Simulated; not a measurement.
Crystal: Cu3Pd.

```
CELL_PARAMETERS angstrom
3.69700 0.00000 0.00000
0.00000 3.69700 0.00000
0.00000 0.00000 3.65900
ATOMIC_POSITIONS crystal
Pd 0.00000 0.00000 0.00000
Cu 0.50000 0.50000 0.00000
Cu 0.50000 0.00000 0.50000
Cu 0.00000 0.50000 0.50000
```

Base run:

- Program: an electronic-structure code
- Functional: PBEsol
- Potentials or basis: all-electron LAPW, scalar-relativistic
- Cutoff: 272 eV (chosen from the basis error)
- Basis error allowed: 0.002 eV/atom
- k mesh: 7 × 7 × 7
- Occupations: fermi-dirac, width 0.05 eV
- Spin: no spin polarisation

Its results: pressure -3.9 GPa.

**Question.** The run is repeated on the same cell with these changes: functional from PBEsol to LDA. What comes out?

**Answer.** Pressure -10.0 GPa.

LDA binds more tightly than PBEsol, so the same cell stands under less pressure.

Wall times with 4 atoms in the input: LDA band structure, 31 s; PBEsol band structure, 32 s. They ran on 2 threads of Arm Neoverse V2. This isn't a like-for-like benchmark. The hosts were shared, so the times are rough. The program was a development build.
